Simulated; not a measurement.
# SnS (Fm-3m): settings compared, part 2 of 2

## (3) Relaxation of cell and atoms, PBEsol+D3(BJ)

File input.yaml:

```yaml
crystal:
  lattice:
    - [0.0, 2.9, 2.9]
    - [2.9, 0.0, 2.9]
    - [2.9, 2.9, 0.0]
  atoms:
    - { symbol: Sn, position: [0.5, 0.5, 0.5] }
    - { symbol: S, position: [0.0, 0.0, 0.0] }
hamiltonian:
  xc: pbesol
  pseudopotentials: { kind: paw }
  dispersion: d3bj
kpoints:
  mp_grid: { grid: [8, 8, 8] }
scf:
  occupations: { method: fermi_dirac, width: 0.05 }
output:
  forces: true
  stress: true
  eigenvalues: true
relax:
  f_tol: 0.01
  max_steps: 40
  cell: { stress_tol: 0.05 }
```

Potentials or basis: built-in PAW.

Command:

```sh
dft run input.yaml --threads 2 --pin off --max-ram 5632MiB --backend cpu --events-out ev --progress --plain --runs-dir out
```

Output:

```text
Warning: RAYON_NUM_THREADS=2 ignored (pool sized by the plan → 2); use --threads N
Engine: dft, x86_64-unknown-linux-gnu
Pseudopotentials: kind: paw
Pseudopotential: Sn, paw, valence charge 14, recommended cutoff 420 eV (normal), Sn.paw
Pseudopotential: S, paw, valence charge 6, recommended cutoff 420 eV (normal), S.paw
Functional definition: PBEsol
  exchange = pbesol_x
  correlation = pbesol_c
Crystal: 2 atoms, lattice volume = 48.778 Å³
Basis set: ecut = 420 eV, 941 PW (Γ), exchange–correlation on 60×60×60 points (8 copies of the dense FFT grid, shifted against one another)
Bands: 14, of which v1, the nominal top of the filled ones, is band 10 counted from 1 (9 counted from 0)
Symmetry: 48 space group operations
Space group: Fm-3m (ITA 225), of the structure as read, at distance tolerance 3.7e-5 Å
k-points: 29 of 512
Non-local potential: Sn, projectors of the file, l = 0: 2, l = 1: 2, l = 2: 2, l = 3: 2
Non-local potential: S, projectors of the file, l = 0: 2, l = 1: 2, l = 2: 2
PAW form: soft (Blöchl's): semilocal exchange-correlation on the pseudo side does not see the compensation charge
PAW frozen core: Sn, regenerated for the run's functional, and the local potential with it (the file was generated under x = pbe(κ = 0.804, μ = 0.2195149727645171), c = pbe(β = 0.06672455060314922))
PAW frozen core: S, regenerated for the run's functional, and the local potential with it (the file was generated under x = pbe(κ = 0.804, μ = 0.2195149727645171), c = pbe(β = 0.06672455060314922))
PAW one-centre angular grid: Sn, 590 points (default); XC on 64 Gauss nodes
PAW one-centre angular grid: S, 110 points (default); XC on 64 Gauss nodes
Initial density: superposition of atomic densities (neutral atoms: chi_scale 0, normalization atom), corrected by the library's trained network
Initial wavefunctions: pseudopotential atomic-orbital guess
Functional: x = pbesol(κ = 0.804, μ = 0.12345679012345678), c = pbesol(β = 0.046)
SCF iter   1: F=—  HF=-6836.172843 eV  |F-HF|=—  |Δ(HF+E_count)|=         —  Δρ=4.81e-3  dr2=1.99e-2  ethr=1.77e-3  ⟨swp⟩=5.8  Hψ=2329  notcnv=0
preconditioner: auto → none  [insulator: Δε(μ)=0.680 eV  Ē_g=17.456 eV  σ=0.050 eV  W_gap=1.00  n_scr=14 (ndim 8)  ℏωp=23.8 eV  f_vac=0.000  D(μ)=0.00/eV (n_scr^D=0)  ε∞_Penn≈2.9]
SCF iter   2: F=—  HF=-6836.166167 eV  |F-HF|=—  |Δ(HF+E_count)|=   6.68e-3  Δρ=1.91e-3  dr2=3.43e-3  ethr=9.95e-5  ⟨swp⟩=2.1  Hψ=763  notcnv=0
SCF iter   3: F=—  HF=-6836.165241 eV  |F-HF|=—  |Δ(HF+E_count)|=   9.26e-4  Δρ=3.03e-4  dr2=5.85e-5  ethr=1.72e-5  ⟨swp⟩=2.1  Hψ=509  notcnv=0
SCF iter   4: F=—  HF=-6836.165233 eV  |F-HF|=—  |Δ(HF+E_count)|=   8.47e-6  Δρ=5.57e-5  dr2=1.69e-6  ethr=2.93e-7  ⟨swp⟩=3.0  Hψ=712  notcnv=0
SCF iter   5: F=—  HF=-6836.165232 eV  |F-HF|=—  |Δ(HF+E_count)|=   8.50e-7  Δρ=2.42e-5  dr2=3.06e-7  ethr=8.43e-9  ⟨swp⟩=2.0  Hψ=696  notcnv=0
SCF iter   6: F=-6836.165232 eV  HF=-6836.165232 eV  |F-HF|=1.01e-8  |Δ(HF+E_count)|=   1.67e-7  Δρ=4.67e-6  dr2=1.03e-8  ethr=5.00e-10  ⟨swp⟩=6.2  Hψ=1933  notcnv=0
SCF 1 converged in 6 iterations: F = -6836.165232 eV  dr2 = 1.03e-8
[... 58 lines left out ...]
SCF converged after 6 iterations
Free energy (F): -6836.205489 eV
Harris-Foulkes:  -6836.205489 eV  (|F-HF|=3.64e-12)
Internal energy: -6836.205447 eV  (E = F + TS)
E sigma→0 (E₀):  -6836.205468 eV
Entropy (-TS):   -0.000042 eV (-0.021 meV/atom)
Fermi energy:    9.728525 eV
--- Per-component energies (eV) ---
  E_band       = -85.613083
  E_kinetic    = 292.833378
  E_local      = -1006.374040  (includes V_loc(G=0)·N_el)
  E_nonlocal   = -2.153244
  E_hartree    = 584.639858
  E_xc         = -476.845795
  E_vxc        = -185.791097  (∫ρ·V_xc dr)
  E_paw        = -4645.437833  (= ΣΔE_a)
  E_vpaw       = -353.407803  (= ΣTr[D̂ρ^β])
  E_aug_tail   = 0.000001  (compensation charges beyond the density's cutoff)
  E_ewald      = -1582.564454
  E_disp       = -0.650109  (pairwise vdW)
  E_core_change = 0.346789  (= ΣΔE_core)
  E_smearing   = -0.000042  (= −TS)
  E_closure    = 0.000000  (closes the sum)
  Σ components = -6836.205489   (vs F -6836.205489, Δ=0.00e0)
--- Forces (eV/Å), atoms counted from 1 ---
  atom   1  Sn     0.00000000    -0.00000000     0.00000000
  atom   2  S     -0.00000000    -0.00000000    -0.00000000
  max |Σ_I F_I| component: 3.80e-29 eV/Å
--- Stress (GPa, compression-positive) ---
       -0.014007      -0.000000      -0.000000
       -0.000000      -0.014007      -0.000000
       -0.000000      -0.000000      -0.014007
  P = ⅓ Tr σ = -0.0140 GPa (-0.140 kbar)
--- Band table (eV; the first three rows and the last of 29) ---
  k-point 0: bands = ["-12.0393", "-12.0393", "-12.0393", "-12.0359", "-12.0359", "-5.0252", "4.9058", "6.6929", "6.6929", "6.6929", "14.6009", "14.6009", "14.6009", "15.2461"]
  k-point 1: bands = ["-12.0393", "-12.0393", "-12.0387", "-12.0344", "-12.0344", "-4.8831", "3.9696", "6.7123", "6.7123", "7.4821", "13.3259", "13.5586", "13.5586", "15.5306"]
  k-point 2: bands = ["-12.0444", "-12.0444", "-12.0374", "-12.0253", "-12.0253", "-4.4912", "2.5332", "6.7779", "6.7779", "8.4785", "11.8694", "12.1846", "12.1846", "15.8356"]
  k-point 28: bands = ["-12.0754", "-12.0334", "-12.0291", "-12.0291", "-12.0038", "-3.2629", "2.2958", "3.9692", "3.9692", "8.4670", "11.2757", "13.9575", "13.9575", "17.3587"]
--- Relaxed structure (4 steps of the walk, 4 accepted, 1 SCFs on fresh bases) ---
  F+E_penalty+E_count = -6836.20548880 eV   max|allowed force component| = 1.888e-29 eV/Å   (the final SCF, on the basis selected at the relaxed cell)
  cell:  # Å, volume = 45.6219 Å³
    - [2.369347995296449e-33, 2.836053054260903, 2.836053054260903]
    - [2.836053054260903, 2.2164868343095814e-33, 2.836053054260903]
    - [2.836053054260903, 2.836053054260903, 1.426704169210765e-33]
  atoms:
    - { symbol: Sn, position: [0.5, 0.5, 0.5] }
    - { symbol: S, position: [2.075355543536664e-35, -1.7986414710657863e-35, -1.7986414710715397e-35] }
```

It took 2.1 s on 2 threads of Intel Xeon 6975P-C (Granite Rapids), shared host; peak memory 0.36 GiB.

What came out:

- Free energy: -6836.2055 eV
- Relaxed volume: 22.81 Å³/atom
- Relaxed cell: a = 4.011 Å, b = 4.011 Å, c = 4.011 Å, α = 60.00°, β = 60.00°, γ = 60.00°
- Space group after relaxing (to 0.05 Å): Fm-3m (No. 225)
- Energy gained by relaxing: 20.1 meV/atom
- Ionic steps: 5
- Pressure after relaxing: 0.0 GPa
- Band gap on the k mesh: 0.74 eV, indirect (least direct gap 0.81 eV)

The path:
```tsv
step	energy change (eV)	largest force (eV/Å)	volume (Å³)
1	0.0000	0.0000	48.78
2	-0.0272	0.0000	43.91
3	-0.0406	0.0000	45.79
4	-0.0408	0.0000	45.62
5	-0.0403	0.0000	45.62
```

Final structure:
```
Sn S
1.0
     0.00000    2.83605    2.83605
     2.83605    0.00000    2.83605
     2.83605    2.83605    0.00000
Sn S
1 1
Direct
  0.50000 0.50000 0.50000
  0.00000 0.00000 0.00000
```

Caveat: the plane-wave basis is chosen anew once the cell has moved, so the energies of steps on either side of that aren't comparable; spin-orbit coupling is left out, which moves the levels of the heavy elements; the PAW data sets come from PBE, with cores solved anew for the run's functional, which leaves a small shift of forces and pressure. A k mesh can miss the band edges.

## (4) Relaxation of cell and atoms, PBEsol+D4

input.yaml, as its differences from that of step 3:

```diff
@@ -11,3 +11,3 @@
   pseudopotentials: { kind: paw }
-  dispersion: d3bj
+  dispersion: d4
 kpoints:
@@ -20,2 +20,6 @@
   eigenvalues: true
+  write_density: true
+  write_potential: true
+  elf: true
+  volumetric_format: npy
 relax:
```

Command:

```sh
dft run input.yaml --threads 2 --pin off --max-ram 5632MiB --backend cpu --events-out ev --progress --plain --runs-dir out
```

Run time: 2.3 s. Hardware: 2 threads of Intel Xeon 6975P-C (Granite Rapids), shared host; peak memory 0.36 GiB.

Results (log left out):

* Free energy: -6836.0067 eV
* Relaxed volume: 23.10 Å³/atom
* Relaxed cell: a = 4.028 Å, b = 4.028 Å, c = 4.028 Å, α = 60.00°, β = 60.00°, γ = 60.00°
* Space group after relaxing (to 0.05 Å): Fm-3m (No. 225)
* Energy gained by relaxing: 13.1 meV/atom
* Ionic steps: 5
* Pressure after relaxing: 0.0 GPa
* Band gap on the k mesh: 0.72 eV, indirect (least direct gap 0.82 eV)

The path:
| step | energy change (eV) | largest force (eV/Å) | volume (Å³) |
| --- | --- | --- | --- |
| 1 | 0.0000 | 0.0000 | 48.78 |
| 2 | -0.0183 | 0.0000 | 44.83 |
| 3 | -0.0266 | 0.0000 | 46.32 |
| 4 | -0.0267 | 0.0000 | 46.20 |
| 5 | -0.0263 | 0.0000 | 46.20 |

Final structure:
```cif
data_structure
_symmetry_space_group_name_H-M 'P 1'
_symmetry_Int_Tables_number 1
_cell_length_a 4.0278
_cell_length_b 4.0278
_cell_length_c 4.0278
_cell_angle_alpha 60.000
_cell_angle_beta 60.000
_cell_angle_gamma 60.000
_cell_volume 46.20
loop_
_atom_site_label
_atom_site_type_symbol
_atom_site_fract_x
_atom_site_fract_y
_atom_site_fract_z
_atom_site_occupancy
Sn1 Sn 0.50000 0.50000 0.50000 1
S1 S 0.00000 0.00000 0.00000 1
```

Levels at points of the mesh, in eV from the valence-band top:
| k point | band 8 | band 9 | band 10 | band 11 | band 12 | band 13 |
| --- | --- | --- | --- | --- | --- | --- |
| (0.00, 0.00, 0.00) | -2.64 | -2.64 | -2.64 | 5.16 | 5.16 | 5.16 |
| (0.00, 0.00, -0.50) | -2.41 | -2.41 | 0.00 | 1.00 | 1.48 | 1.48 |
| (0.00, -0.50, -0.50) | -5.77 | -4.15 | -4.15 | 2.82 | 5.87 | 5.87 |

Caveat: the plane-wave basis is chosen anew once the cell has moved, so the energies of steps on either side of that aren't comparable; spin-orbit coupling is left out, which moves the levels of the heavy elements; the PAW data sets come from PBE, with cores solved anew for the run's functional, which leaves a small shift of forces and pressure.

## (5) Summary

| level | gap on the mesh (eV) | pressure (GPa) | relaxed volume (Å³/atom) |
| --- | --- | --- | --- |
| PBE+D4 | 0.66 | 0.0 | 23.99 |
| PBEsol+D3(BJ) | 0.74 | 0.0 | 22.81 |
| PBEsol+D4 | 0.72 | 0.0 | 23.10 |

Alike in all rows: task relaxation of cell and atoms; potentials or basis built-in PAW; no spin polarisation; cell relaxed; k mesh 8 × 8 × 8; cutoff (eV) 420; smearing fermi-dirac 0.05 eV.

Caveats: the plane-wave basis is chosen anew once the cell has moved, so the energies of steps on either side of that aren't comparable; spin-orbit coupling is left out, which moves the levels of the heavy elements; the PAW data sets come from PBE, with cores solved anew for the run's functional, which leaves a small shift of forces and pressure (some runs).

Total energies depend on the potentials used, so only differences within one code and one set of settings carry meaning.
